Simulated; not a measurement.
# Varying the input for Na3Cl

The reference input for the program (plane-wave DFT with PAW):

```yaml
crystal:
  lattice:
    - [3.48641635, 0.0, 0.0]
    - [0.0, 3.48641635, 0.0]
    - [0.0, 0.0, 9.48696523]
  atoms:
    - { symbol: Na, position: [0.0, 0.0, 0.5] }
    - { symbol: Na, position: [0.5, 0.5, 0.82566702] }
    - { symbol: Na, position: [0.5, 0.5, 0.17433298] }
    - { symbol: Cl, position: [0.0, 0.0, 0.0] }
basis:
  ecutwfc: 420
kpoints:
  mp_grid: { grid: [4, 4, 2] }
hamiltonian:
  xc: pbe
scf:
  occupations: { method: gaussian, width: 0.1 }
output:
  forces: true
  stress: true
  eigenvalues: true
```

Command:

```bash
dft run input.yaml --threads 1 --pin off --max-ram 1331MiB --backend cpu --events-out ev --progress --plain --runs-dir out
```

The run converges in 6 SCF iterations on 12 irreducible k-points: pressure 0.70 GPa, largest force 0.071 eV/Å, no gap.

These settings were drawn at random to show what each does; none of the numbers is a converged property of the crystal. Each trial's input is given as a difference from the reference's; energies are extrapolated to zero smearing where there is one, and pressure is positive in compression.

Trial 1:

```diff
 basis:
-  ecutwfc: 420
+  ecutwfc: "18 Ry"
 kpoints:
-  mp_grid: { grid: [4, 4, 2] }
+  mp_grid: { kspacing: 0.76 }
 hamiltonian:
-  xc: pbe
+  xc: lda
 scf:
+  mixing: { algorithm: msr1, beta: 0.047, preconditioner: kerker_dos }
+  initial_density: { chi_scale: 0, normalization: atom }
+  algorithm: direct_min
+  max_iter: 63
+relax:
+  adjacent_minimum: "off"
+  f_tol: 0.007
+  max_steps: 10
```

What happens?

The relaxation ends after 4 steps and 19 SCF iterations, 1.26 meV per atom in free energy under its start, at 28.83 Å³/atom: pressure -1.16 GPa (unreliable at so low a cutoff), no gap. It warns that the cutoff lies under the recommended one, 420 eV for these potentials; that the SCF threshold is loose for the stress.

Trial 2:

```diff
-basis:
-  ecutwfc: 420
+basis: {}
 kpoints:
-  mp_grid: { grid: [4, 4, 2] }
+  mp_grid: { grid: [1, 1, 3], shift: [0.25, 0.25, 0.25] }
 scf:
-  occupations: { method: gaussian, width: 0.1 }
+  occupations: { method: methfessel_paxton, width: "0.02 Ry" }
+  max_iter: 60
 output:
+  dos: { projected: true }
```

How does this run end?

The run converges in 7 SCF iterations on 3 irreducible k-points: energy 93.9 meV per atom below the reference, pressure -0.35 GPa, largest force 0.355 eV/Å. It warns that the mesh lowers the symmetry.

Trial 3:

```diff
 kpoints:
-  mp_grid: { grid: [4, 4, 2] }
+  mp_grid: { grid: [6, 6, 2] }
 hamiltonian:
+  dispersion: d2
 scf:
+  max_iter: 55
 output:
+  populations: true
```

What happens?

The program refuses the input:

```text
Error: YAML parse error: error: line 17 column 15: hamiltonian.dispersion: `d2` is not `none`, `rvv10`, `d3bj`, `d3bjatm`, `d4` or a map `{method: …, s8: …, a1: …, a2_bohr: …}` (numbers without units, a2 in bohr) or `{method: …, functional: …}`
```

Next try, with these keys changed back:

```diff
 hamiltonian:
-  dispersion: d2
```

The run converges in 6 SCF iterations on 20 irreducible k-points: energy 5.49 meV per atom below the reference, pressure 0.69 GPa, largest force 0.122 eV/Å, no gap.

Trial 4:

```diff
 hamiltonian:
-  xc: pbe
+  xc: lda
 scf:
+  mixing: { preconditioner: ldos }
+  max_iter: 83
+accuracy: low
```

What happens?

The run converges in 8 SCF iterations on 12 irreducible k-points: pressure -0.96 GPa, largest force 0.064 eV/Å, no gap.

Trial 5:

```diff
 kpoints:
-  mp_grid: { grid: [4, 4, 2] }
+  mp_grid: { grid: [2, 2, 1] }
 hamiltonian:
-  xc: pbe
+  xc: pbesol
+  dispersion: none
```

How does this run end?

The run converges in 10 SCF iterations on 3 irreducible k-points: pressure 1.64 GPa, largest force 0.111 eV/Å, no gap.

Trial 6:

```diff
 scf:
-  occupations: { method: gaussian, width: 0.1 }
+  occupations: { method: fermi_dirac, width: "600 K" }
+  mixing: { beta: 0.083, ndim: 2, preconditioner: none }
+  max_iter: 80
 output:
+  dos: { method: smearing }
```

What does the program give?

The run converges in 9 SCF iterations on 12 irreducible k-points: energy 0.15 meV per atom below the reference, pressure 0.70 GPa, largest force 0.072 eV/Å, no gap.

Trial 7:

```diff
 kpoints:
-  mp_grid: { grid: [4, 4, 2] }
+  mp_grid: { grid: [5, 3, 3] }
 hamiltonian:
+  dispersion: d3bj
```

How does this run end?

The run converges in 6 SCF iterations on 12 irreducible k-points: pressure -0.29 GPa, largest force 0.131 eV/Å, no gap. It warns that the mesh lowers the symmetry.

Trial 8:

```diff
 basis:
-  ecutwfc: 420
+  ecutwfc: 500
 hamiltonian:
-  xc: pbe
+  xc: r2scan
 scf:
-  occupations: { method: gaussian, width: 0.1 }
+  occupations: { method: fermi_dirac, width: "0.005 Ry" }
+  convergence: { dr2_threshold: "1e-4 eV" }
```

What does the program give?

The run converges in 7 SCF iterations on 12 irreducible k-points: pressure 0.34 GPa, largest force 0.023 eV/Å, no gap. It warns that the SCF threshold is loose for the forces; that the SCF threshold is loose for the stress.

Wall times with 4 atoms in the input, where recorded: PBEsol single point, 1.6 s; PBE+D3(BJ) single point, 2.5 s; LDA single point, 2.9 s; PBE single point (4 runs), 1.7 to 4.5 s each; LDA relaxation, 4.8 s; r2SCAN single point, 11 s. They ran on one thread (processor not recorded). The times give a sense of scale, and aren't a controlled comparison. The program was a development build.
